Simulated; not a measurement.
# SrSnO3: properties at the relaxed cell

The task, for SrSnO3: compare with the cell as listed and compute the optical spectrum.

Method: DFT PBE, scalar-relativistic, plane waves, PAW.

1 further run of the same task is left out (set aside as unsound or not needed).

**1. The structure to begin with**

The structure is tetragonal, space group I4/mcm (No. 140). Conventional cell: a = 5.734 Å, b = 5.734 Å, c = 8.336 Å, α = 90.00°, β = 90.00°, γ = 90.00°. Around Sr (site symmetry -42m) lie 8 O at 2.61 to 2.87 Å. Around Sn (site symmetry 4/m) lie 6 O at 2.08 Å. O (site symmetry m2m) has 2 Sn at 2.08 Å and 2 Sr at 2.61 Å as nearest neighbours. O (site symmetry 422) is surrounded by 2 Sn at 2.08 Å and 4 Sr at 2.87 Å.

As a file:

```
CELL_PARAMETERS angstrom
-2.86709 2.86709 4.16800
2.86709 -2.86709 4.16800
2.86709 2.86709 -4.16800
ATOMIC_POSITIONS crystal
Sr 0.75000 0.25000 0.50000
Sr 0.25000 0.75000 0.50000
Sn 0.00000 0.00000 0.00000
Sn 0.50000 0.50000 0.00000
O 0.30690 0.80690 0.11381
O 0.80690 0.69310 0.50000
O 0.19310 0.30690 0.50000
O 0.69310 0.19310 0.88619
O 0.25000 0.25000 0.00000
O 0.75000 0.75000 0.00000
```

It goes back to an entry of the Materials Project, which need not be the stable form.

This cell was relaxed beforehand with the same method: volume 13.70 Å³/atom, gap on the mesh 1.58 eV.

**2. Back to the database's cell**

input.yaml reads:

```yaml
crystal:
  lattice:
    - [-2.837868215, 2.837868215, 4.125876145]
    - [2.837868215, -2.837868215, 4.125876145]
    - [2.837868215, 2.837868215, -4.125876145]
  atoms:
    - { symbol: Sr, position: [0.75, 0.25, 0.5] }
    - { symbol: Sr, position: [0.25, 0.75, 0.5] }
    - { symbol: Sn, position: [0.0, 0.0, 0.0] }
    - { symbol: Sn, position: [0.5, 0.5, 0.0] }
    - { symbol: O, position: [0.30316144, 0.80316144, 0.10632289] }
    - { symbol: O, position: [0.80316144, 0.69683856, 0.5] }
    - { symbol: O, position: [0.19683856, 0.30316144, 0.5] }
    - { symbol: O, position: [0.69683856, 0.19683856, 0.89367711] }
    - { symbol: O, position: [0.25, 0.25, 0.0] }
    - { symbol: O, position: [0.75, 0.75, 0.0] }
basis:
  ecutwfc: 420
kpoints:
  mp_grid: { grid: [8, 8, 8] }
hamiltonian:
  xc: pbe
scf:
  occupations: { method: gaussian, width: 0.02 }
output:
  forces: true
  stress: true
  eigenvalues: true
  populations: true
```

Run with:

```bash
dft run input.yaml --threads 2 --pin off --max-ram 5120MiB --backend cpu --events-out ev --progress --plain --runs-dir out
```

What it wrote, cut to the lines that bear on the results:

```text
Warning: RAYON_NUM_THREADS=2 ignored (pool sized by the plan → 2); use --threads N
[...]
Pseudopotentials: kind: paw
Pseudopotential: Sr, paw, valence charge 10, recommended cutoff 420 eV (normal), Sr.paw
Pseudopotential: Sn, paw, valence charge 14, recommended cutoff 420 eV (normal), Sn.paw
Pseudopotential: O, paw, valence charge 6, recommended cutoff 420 eV (normal), O.paw
Functional definition: PBE
[...]
Crystal: 10 atoms, lattice volume = 132.911 Å³
Basis set: ecut = 420 eV, 2653 PW (Γ), exchange–correlation on 80×80×80 points (8 copies of the dense FFT grid, shifted against one another)
Bands: 52, of which v1, the nominal top of the filled ones, is band 42 counted from 1 (41 counted from 0)
Symmetry: 16 space group operations
Space group: I4/mcm (ITA 140), of the structure as read, at distance tolerance 5.1e-5 Å
k-points: 59 of 512
[...]
SCF iter   1: F=—  HF=-22548.457835 eV  |F-HF|=—  |Δ(HF+E_count)|=         —  Δρ=1.13e-3  dr2=1.17e-3  ethr=1.77e-3  ⟨swp⟩=9.2  Hψ=16218  notcnv=0  defer=14
[...]
SCF iter   7: F=-22548.462618 eV  HF=-22548.462618 eV  |F-HF|=3.99e-9  |Δ(HF+E_count)|=   4.60e-9  Δρ=4.30e-6  dr2=2.46e-8  ethr=1.19e-10  ⟨swp⟩=11.2  Hψ=16411  notcnv=0
[...]
SCF converged after 7 iterations
Free energy (F): -22548.462618 eV
[...]
E sigma→0 (E₀):  -22548.462618 eV
Fermi energy:    10.303475 eV
[...]
--- Forces (eV/Å), atoms counted from 1 ---
  atom   1  Sr     0.00000000     0.00000000     0.00000000
  atom   2  Sr     0.00000000    -0.00000000     0.00000000
  atom   3  Sn     0.00000000    -0.00000000    -0.00000000
  atom   4  Sn    -0.00000000     0.00000000    -0.00000000
  atom   5  O      0.09596106     0.09596106     0.00000000
  atom   6  O     -0.09596106     0.09596106     0.00000000
  atom   7  O      0.09596106    -0.09596106    -0.00000000
  atom   8  O     -0.09596106    -0.09596106     0.00000000
[...]
--- Stress (GPa, compression-positive) ---
        4.976762       0.000000       0.000000
        0.000000       4.976762       0.000000
        0.000000      -0.000000       4.441236
  P = ⅓ Tr σ = 4.7983 GPa (47.983 kbar)
--- Band table (eV; the first three rows and the last of 59) ---
[...]
--- Löwdin populations: 10 sites ---
  site symbol       q [e]
     0     Sr      8.2126
     1     Sr      8.2126
     2     Sn     12.4402
     3     Sn     12.4402
     4      O      6.9804
     5      O      6.9804
     6      O      6.9804
     7      O      6.9804
     8      O      6.9929
     9      O      6.9929
  spilling = 0.009371 (of n_electrons = 84.000000)
```

It took 18 s on 2 threads of Arm Neoverse V1, shared host; peak memory 0.6 GiB.

By site:

| atom | Löwdin electrons |
| --- | --- |
| Sr1 | 8.21 |
| Sr2 | 8.21 |
| Sn3 | 12.44 |
| Sn4 | 12.44 |
| O5 | 6.98 |
| O6 | 6.98 |
| O7 | 6.98 |
| O8 | 6.98 |
| O9 | 6.99 |
| O10 | 6.99 |

The Löwdin counts miss 0.79 of the 84 electrons, which the atomic orbitals do not span, so they are no charges.

**3. The listed cell with its atoms relaxed**

Edit input.yaml of step 2 so:

```diff
@@ -28,2 +28,5 @@
   eigenvalues: true
-  populations: true
+relax:
+  adjacent_minimum: "off"
+  f_tol: 0.01
+  max_steps: 40
```

Run with:

```bash
dft run input.yaml --threads 2 --pin off --max-ram 5120MiB --backend cpu --events-out ev --progress --plain --runs-dir out
```

What it wrote, cut to the lines that bear on the results:

```text
Warning: output.stress: scf.convergence.dr2_threshold = 1e-7 eV (the SCF's general default) is looser than the 1e-9 eV advised for a printed stress (1e-10 eV for each atom of the cell: 10). What an SCF threshold leaves in a stress goes as its square root, and in the free energy as the [...]
Warning: RAYON_NUM_THREADS=2 ignored (pool sized by the plan → 2); use --threads N
[...]
Pseudopotentials: kind: paw
Pseudopotential: Sr, paw, valence charge 10, recommended cutoff 420 eV (normal), Sr.paw
Pseudopotential: Sn, paw, valence charge 14, recommended cutoff 420 eV (normal), Sn.paw
Pseudopotential: O, paw, valence charge 6, recommended cutoff 420 eV (normal), O.paw
Functional definition: PBE
[...]
Crystal: 10 atoms, lattice volume = 132.911 Å³
Basis set: ecut = 420 eV, 2653 PW (Γ), exchange–correlation on 80×80×80 points (8 copies of the dense FFT grid, shifted against one another)
Bands: 52, of which v1, the nominal top of the filled ones, is band 42 counted from 1 (41 counted from 0)
Symmetry: 16 space group operations
[...]
        4.361913       0.000000       0.000000
        0.000000       4.361913       0.000000
        0.000000       0.000000       4.957397
  P = ⅓ Tr σ = 4.5604 GPa (45.604 kbar)
--- Band table (eV; the first three rows and the last of 59) ---
[...]
--- Relaxed structure (3 steps of the walk, 3 accepted, 0 SCFs on fresh bases) ---
  F+E_penalty+E_count = -22548.47355633 eV   max|allowed force component| = 3.694e-3 eV/Å
  atoms:
    - { symbol: Sr, position: [0.7499999999999999, 0.25000000000000006, 0.49999999999999994] }
    - { symbol: Sr, position: [0.25000000000000006, 0.7499999999999999, 0.49999999999999994] }
    - { symbol: Sn, position: [3.0563848363494287e-20, 9.169154509048288e-20, 1.2225539345397715e-19] }
    - { symbol: Sn, position: [0.5, 0.5, 1.2225539345397727e-19] }
    - { symbol: O, position: [0.3081759316392866, 0.8081759316392867, 0.1163518632785733] }
    - { symbol: O, position: [0.8081759316392867, 0.6918240683607134, 0.5] }
    - { symbol: O, position: [0.1918240683607134, 0.30817593163928664, 0.5] }
    - { symbol: O, position: [0.6918240683607133, 0.19182406836071336, 0.8836481367214267] }
    - { symbol: O, position: [0.25, 0.25, 1.222553934539774e-19] }
    - { symbol: O, position: [0.7500000000000001, 0.7500000000000001, 1.2225539345397741e-19] }
```

It took 41 s on 2 threads of Arm Neoverse V1, shared host; peak memory 0.61 GiB.

Relaxation path:

```
step  energy from step 1 (eV/cell)  largest force component (eV/Å)
   1                        0.0000                          0.0959
   2                       -0.0096                          0.0354
   3                       -0.0109                          0.0037
```

Step 1 is the start.

**4. Optical spectrum**

input.yaml reads:

```yaml
crystal:
  lattice:
    - [-2.8670944574, 2.8670944574, 4.1680040872]
    - [2.8670944574, -2.8670944574, 4.1680040872]
    - [2.8670944574, 2.8670944574, -4.1680040872]
  atoms:
    - { symbol: Sr, position: [0.75, 0.25, 0.5] }
    - { symbol: Sr, position: [0.25, 0.75, 0.5] }
    - { symbol: Sn, position: [0.0, 0.0, 0.0] }
    - { symbol: Sn, position: [0.5, 0.5, 0.0] }
    - { symbol: O, position: [0.306903736, 0.806903736, 0.1138074719] }
    - { symbol: O, position: [0.806903736, 0.693096264, 0.5] }
    - { symbol: O, position: [0.193096264, 0.306903736, 0.5] }
    - { symbol: O, position: [0.693096264, 0.193096264, 0.886192528] }
    - { symbol: O, position: [0.25, 0.25, 0.0] }
    - { symbol: O, position: [0.75, 0.75, 0.0] }
basis:
  ecutwfc: 420
kpoints:
  mp_grid: { grid: [8, 8, 8] }
hamiltonian:
  xc: pbe
scf:
  occupations: { method: gaussian, width: 0.02 }
  n_extra_bands: 40
output:
  forces: false
  stress: false
  eigenvalues: true
  optics: { e_range: [0, 14], sigma: 0.1, nscf_kmesh: { grid: [12, 12, 12] } }
checkpoint:
  read: start.run
  write: ck
  compress: false
  write_wavefunctions: false
  write_every: 100000
```

Run with:

```bash
dft run input.yaml --threads 2 --pin off --max-ram 5120MiB --backend cpu --events-out ev --progress --plain --runs-dir out
```

What it wrote:

```text
Warning: checkpoint.read: basis.xc_grid differs: saved 2, current 1 (points along each axis for each point of the dense box; where the key is left out runs that use forces, runs that use the stress, dielectric runs by a finite field, finite-displacement phonons, runs of phonons.displacement_patterns under a GGA or a meta-GGA, phonons by method: dfpt, dielectric runs by the response, runs on support functions, runs on PAW files under a meta-GGA or a hybrid on one, runs at kind: all_electron or under a hybrid on a GGA, runs under a text's formulas of a gradient, and runs on PAW files that evaluate rPW86 or Becke's exchange or LYP's correlation can take a finer level, which can go by the root key accuracy; a number is taken as typed: the saved number, typed, holds this deck to the state's level, where the deck is accepted there); the SCF iterates at this deck's level from the saved density; a trajectory continued from that state goes on on another energy surface; basis.xc_grid: 2, typed and accepted, keeps it on the saved one
Warning: RAYON_NUM_THREADS=2 ignored (pool sized by the plan → 2); use --threads N
scf.n_extra_bands = 40 over 42 filled bands (N_el = 84.0): the run solves 82 bands
Engine: dft, aarch64-unknown-linux-gnu
Pseudopotentials: kind: paw
Pseudopotential: Sr, paw, valence charge 10, recommended cutoff 420 eV (normal), Sr.paw
Pseudopotential: Sn, paw, valence charge 14, recommended cutoff 420 eV (normal), Sn.paw
Pseudopotential: O, paw, valence charge 6, recommended cutoff 420 eV (normal), O.paw
Functional definition: PBE
  parameter kappa = 0.804
  parameter beta = 0.06672455060314922
  exchange = pbe_x(kappa = kappa, mu = beta*pi^2/3)
  correlation = pbe_c(beta = beta)
Crystal: 10 atoms, lattice volume = 137.048 Å³
Basis set: ecut = 420 eV, 2693 PW (Γ)
Bands: 82, of which v1, the nominal top of the filled ones, is band 42 counted from 1 (41 counted from 0)
Symmetry: 16 space group operations
Space group: I4/mcm (ITA 140), of the structure as read, at distance tolerance 5.2e-5 Å
k-points: 59 of 512
Non-local potential: Sr, projectors of the file, l = 0: 3, l = 1: 2, l = 2: 2
Non-local potential: Sn, projectors of the file, l = 0: 2, l = 1: 2, l = 2: 2, l = 3: 2
Non-local potential: O, projectors of the file, l = 0: 2, l = 1: 2, l = 2: 1
PAW form: soft (Blöchl's): semilocal exchange-correlation on the pseudo side does not see the compensation charge
PAW one-centre angular grid: Sr, 110 points (default); XC on 64 Gauss nodes
PAW one-centre angular grid: Sn, 590 points (default); XC on 64 Gauss nodes
PAW one-centre angular grid: O, 110 points (default); XC on 64 Gauss nodes
Initial density: read from a saved state, or passed on in memory by an earlier SCF of this step, an earlier step, the calling program or the single point that the run made first
Initial wavefunctions: pseudopotential atomic-orbital guess
Functional: x = pbe(κ = 0.804, μ = 0.2195149727645171), c = pbe(β = 0.06672455060314922)
iter 1 solved again at ethr=1.76e-6 eV; its pass at ethr=3.10e-3 eV (dr2=1.48e-3 eV) is discarded
SCF iter   1: F=—  HF=-22548.531165 eV  |F-HF|=—  |Δ(HF+E_count)|=         —  Δρ=5.78e-6  dr2=4.55e-8  ethr=1.76e-6  ⟨swp⟩=7.7  Hψ=42764  notcnv=0  defer=4
eigensolver tolerance schedule: the retry pair's looser diagonalisation over-reported the residual by 32548.55 of it (diagonalisation noise at an unbounded share of the residual, at the tolerance the schedule requests for it); recorded, not acted on — ethr = c·dr2/N_el stays at c = 1.0e-1
preconditioner: auto → Resta (q_TF=auto, 2.515 Å⁻¹)  ε∞=2.4  [insulator: Δε(μ)=1.585 eV  Ē_g=23.728 eV  σ=0.020 eV  W_gap=1.00  n_scr=34 (ndim 8)  ℏωp=28.4 eV  f_vac=0.002  D(μ)=0.00/eV (n_scr^D=0)  ε∞_Penn≈2.4]
SCF iter   2: F=—  HF=-22548.531167 eV  |F-HF|=—  |Δ(HF+E_count)|=   2.35e-6  Δρ=2.56e-6  dr2=9.07e-9  ethr=5.42e-11  ⟨swp⟩=4.1  Hψ=11289  notcnv=0  defer=3
SCF iter   3: F=—  HF=-22548.531167 eV  |F-HF|=—  |Δ(HF+E_count)|=   2.58e-9  Δρ=1.16e-6  dr2=2.47e-9  ethr=1.08e-11  ⟨swp⟩=2.1  Hψ=6144  notcnv=0  defer=3
SCF iter   4: F=—  HF=-22548.531167 eV  |F-HF|=—  |Δ(HF+E_count)|=  6.33e-10  Δρ=2.67e-7  dr2=8.30e-11  ethr=2.94e-12  ⟨swp⟩=2.2  Hψ=7053  notcnv=0  defer=3
iter 5 did not close the SCF: its close was put off for the readings that it lacked (scf_convergence_deferred on its scf_iter line)
SCF iter   5: F=-22548.531167 eV  HF=-22548.531167 eV  |F-HF|=1.46e-11  |Δ(HF+E_count)|=  2.18e-11  Δρ=9.92e-8  dr2=5.71e-12  ethr=1.00e-12  ⟨swp⟩=1.0  Hψ=4629  notcnv=0  defer=3
iter 6 did not close the SCF: its close was put off for the readings that it lacked (scf_convergence_deferred on its scf_iter line)
SCF iter   6: F=-22548.531167 eV  HF=-22548.531167 eV  |F-HF|=7.28e-12  |Δ(HF+E_count)|=    0.00e0  Δρ=3.36e-8  dr2=6.34e-13  ethr=1.00e-12  ⟨swp⟩=1.0  Hψ=4629  notcnv=0  defer=3
iter 7 did not close the SCF: its close was put off for the readings that it lacked (scf_convergence_deferred on its scf_iter line)
SCF iter   7: F=-22548.531167 eV  HF=-22548.531167 eV  |F-HF|=1.09e-11  |Δ(HF+E_count)|=  7.28e-12  Δρ=8.15e-9  dr2=3.89e-14  ethr=1.00e-12  ⟨swp⟩=1.0  Hψ=4629  notcnv=0  defer=3
iter 8 did not close the SCF: its close was put off for the readings that it lacked (scf_convergence_deferred on its scf_iter line)
SCF iter   8: F=-22548.531167 eV  HF=-22548.531167 eV  |F-HF|=0.00e0  |Δ(HF+E_count)|=    0.00e0  Δρ=1.70e-9  dr2=1.69e-15  ethr=1.00e-12  ⟨swp⟩=1.0  Hψ=4629  notcnv=0  defer=3
SCF iter   9: F=-22548.531167 eV  HF=-22548.531167 eV  |F-HF|=3.64e-12  |Δ(HF+E_count)|=  7.28e-12  Δρ=3.23e-10  dr2=6.36e-17  ethr=1.00e-12  ⟨swp⟩=2.5  Hψ=11484  notcnv=0
SCF 1 converged in 9 iterations: F = -22548.531167 eV  dr2 = 6.36e-17
NSCF: frozen V_eff on 163 k-points
Optics k sum: 0 of 163 k-points
[...]
NSCF: frozen V_eff on 1 k-points
NSCF: frozen V_eff on 1 k-points
SCF converged after 9 iterations
Free energy (F): -22548.531167 eV
Harris-Foulkes:  -22548.531167 eV  (|F-HF|=3.64e-12)
Internal energy: -22548.531167 eV  (E = F + TS)
E sigma→0 (E₀):  -22548.531167 eV
Fermi energy:    9.718529 eV
--- Per-component energies (eV) ---
  E_band       = -219.581963
  E_kinetic    = 1923.149491
  E_local      = -4733.184455  (includes V_loc(G=0)·N_el)
  E_nonlocal   = 633.549076
  E_hartree    = 2039.601788
  E_xc         = -1552.338129
  E_vxc        = -1080.559463  (∫ρ·V_xc dr)
  E_paw        = -14633.524702  (= ΣΔE_a)
  E_vpaw       = -1041.754942  (= ΣTr[D̂ρ^β])
  E_aug_tail   = 0.014754  (compensation charges beyond the density's cutoff)
  E_ewald      = -6225.798991
  E_smearing   = -0.000000  (= −TS)
  E_closure    = 0.000000  (closes the sum)
  Σ components = -22548.531167   (vs F -22548.531167, Δ=0.00e0)
--- Band table (eV; the first three rows and the last of 59) ---
  k-point 0: bands = ["-23.4834", "-23.4478", "-11.5048", "-11.4827", "-10.9610", "-10.9504", "-10.7808", "-10.7808", "-10.7709", "-10.7441", "-10.7441", "-10.7258", "-8.6580", "-7.4489", "-7.4489", "-7.3642", "-6.5030", "-5.8169", "-5.6792", "-5.6792", "-5.4783", "-5.4231", "-5.4231", "-4.7792", "0.5533", "4.4583", "4.5130", "4.5130", "6.8132", "6.8855", "6.8855", "7.6851", "7.9325", "8.0733", "8.0733", "8.2392", "8.3576", "8.3590", "8.4675", "8.4675", "8.9076", "8.9076", "10.5107", "14.4584", "14.6662", "14.8358", "14.8358", "14.9816", "16.7902", "16.7902", "16.9657", "17.0066", "17.6870", "18.4206", "18.4763", "18.7485", "19.5059", "19.5059", "19.5290", "21.6321", "21.6521", "21.6521", "21.9730", "21.9730", "23.1693", "25.3132", "25.3132", "25.5023", "25.5023", "25.9605", "27.0565", "27.4453", "27.6205", "27.9733", "28.3297", "28.3835", "28.8392", "28.8699", "28.8699", "28.9196", "28.9196", "29.7110"]
  k-point 1: bands = ["-23.4814", "-23.4494", "-11.4892", "-11.4543", "-11.0202", "-10.9583", "-10.7800", "-10.7775", "-10.7674", "-10.7469", "-10.7439", "-10.7297", "-8.6315", "-7.5117", "-7.4113", "-7.3698", "-6.5550", "-5.8665", "-5.6484", "-5.6193", "-5.4708", "-5.4173", "-5.3558", "-4.8142", "0.7281", "4.4518", "4.4716", "4.5444", "6.7654", "6.8800", "6.9172", "7.5280", "7.6366", "7.9039", "8.0452", "8.2405", "8.3093", "8.3207", "8.3233", "8.4974", "8.7549", "8.9154", "10.9273", "14.6665", "14.8827", "14.9735", "15.0292", "15.2902", "16.8569", "16.8824", "17.1112", "17.1806", "17.4151", "18.1125", "18.5130", "18.8732", "19.4964", "19.5211", "19.7068", "21.4131", "21.5302", "21.6007", "21.8892", "22.2651", "23.3794", "24.5930", "24.7000", "24.8224", "24.8853", "26.5635", "26.8233", "27.1048", "27.7997", "28.3670", "28.3886", "28.5399", "28.6912", "28.9065", "29.0153", "29.3881", "29.8242", "29.9786"]
  k-point 2: bands = ["-23.4767", "-23.4533", "-11.4833", "-11.3516", "-11.1707", "-10.9591", "-10.7780", "-10.7694", "-10.7590", "-10.7538", "-10.7436", "-10.7376", "-8.5343", "-7.6450", "-7.5143", "-7.1934", "-6.8175", "-5.8598", "-5.5727", "-5.4854", "-5.4527", "-5.4034", "-5.2460", "-4.8863", "1.2289", "4.3608", "4.5020", "4.6193", "6.4843", "6.7103", "6.9067", "7.0215", "7.3235", "7.5565", "7.8552", "8.1213", "8.2157", "8.2681", "8.3789", "8.4162", "8.4996", "8.9252", "11.8504", "15.1403", "15.4078", "15.4528", "15.5044", "16.1218", "16.9297", "16.9829", "17.0743", "17.5368", "17.5369", "17.6475", "18.7041", "19.2484", "19.3092", "19.3831", "19.9199", "20.3673", "21.2560", "21.6794", "21.7482", "23.1904", "23.5607", "23.5632", "23.8343", "23.9155", "24.1136", "25.6633", "25.9559", "27.4957", "27.7490", "27.7536", "28.2625", "28.4840", "28.8804", "29.5268", "29.6620", "30.0462", "30.1469", "30.1653"]
  k-point 58: bands = ["-23.4708", "-23.4584", "-11.4884", "-11.3449", "-11.2244", "-10.9505", "-10.7657", "-10.7629", "-10.7629", "-10.7580", "-10.7580", "-10.7255", "-8.2889", "-7.6419", "-7.6419", "-7.3991", "-6.9021", "-5.8237", "-5.4894", "-5.4894", "-5.4026", "-5.3191", "-5.3191", "-4.8985", "2.5458", "4.3159", "4.5594", "4.5594", "5.0050", "6.1074", "6.6085", "7.4521", "7.4521", "7.5015", "7.5015", "7.6926", "7.9978", "7.9978", "8.2601", "8.3871", "8.3871", "8.8747", "13.8941", "15.4669", "15.5321", "15.6164", "16.9237", "17.0259", "17.2989", "17.2989", "17.6923", "17.6923", "17.8862", "17.8862", "17.9980", "18.3656", "19.0685", "19.5773", "19.8696", "20.7280", "20.7280", "21.0946", "21.3295", "22.6867", "22.6867", "23.2689", "23.2689", "23.8726", "23.8788", "25.3330", "25.5729", "26.4446", "26.4446", "26.6087", "26.6087", "28.8135", "29.8519", "30.5947", "30.7620", "30.7620", "31.1667", "31.6152"]
```

Run time: 6.6 min. Hardware: 2 threads of Arm Neoverse V1, shared host; peak memory 3.2 GiB.

start.run is the saved state of the run that this one goes on from.

This is the independent-particle response: no local fields and no excitons. The solved bands cover transitions up to 12.0 eV in what follows. Bands above them add 0.18 to ε₁ at zero energy, put in as a constant. From optics.tsv, light polarised along z:

| E (eV) | ε₁ | ε₂ |
| --- | --- | --- |
| 0.4 | 4.68 | 0.00 |
| 0.8 | 4.73 | 0.00 |
| 1.2 | 4.83 | 0.00 |
| 1.6 | 5.01 | 0.00 |
| 2.0 | 5.44 | 0.02 |
| 2.4 | 5.69 | 0.94 |
| 2.8 | 5.32 | 1.31 |
| 3.2 | 5.04 | 1.41 |
| 3.6 | 4.90 | 1.43 |
| 4.0 | 4.87 | 1.42 |
| 4.4 | 4.92 | 1.43 |
| 4.8 | 5.06 | 1.46 |
| 5.2 | 5.36 | 1.54 |
| 5.6 | 5.80 | 1.92 |
| 6.0 | 6.75 | 2.97 |
| 6.4 | 5.70 | 3.62 |
| 6.8 | 5.93 | 5.04 |
| 7.2 | 4.24 | 6.40 |
| 7.6 | 2.17 | 6.56 |
| 8.0 | 0.91 | 4.24 |
| 8.4 | 2.66 | 4.13 |
| 8.8 | 0.93 | 4.55 |
| 9.2 | 0.34 | 3.43 |
| 9.6 | 0.44 | 2.65 |
| 10.0 | 1.19 | 2.18 |
| 10.4 | 1.83 | 2.26 |
| 10.8 | 1.63 | 2.79 |
| 11.2 | 1.76 | 3.26 |
| 11.6 | 0.91 | 3.09 |
| 12.0 | 1.60 | 3.00 |

**5. Results**

| quantity | value |
| --- | --- |
| listed cell | 6.9 meV/atom above the relaxed cell, 4.8 GPa, gap 1.88 eV |
| listed cell, atoms relaxed | 5.8 meV/atom above the relaxed cell, 4.6 GPa, gap 1.89 eV |
| highest peak of ε₂ (z) | 6.6 at 7.6 eV |
| reflectivity at 2.2 eV (z) | 0.17 |
| ε₁ at zero energy (z) | 4.66 |
| α passes 10⁴ cm⁻¹ (z) | at 2.2 eV |

What this shows: Held at the listed cell, the crystal is under 4.6 GPa and lies 5.8 meV/atom higher. The absorption edge (2.2 eV along z) is to be set beside the least direct gap on the SCF mesh, 1.60 eV; the first transitions are weak or forbidden. The energies are Kohn-Sham differences, with no quasiparticle shift and no excitons. With a semilocal gap the spectrum usually lies too low in energy, while excitons would move weight downwards.
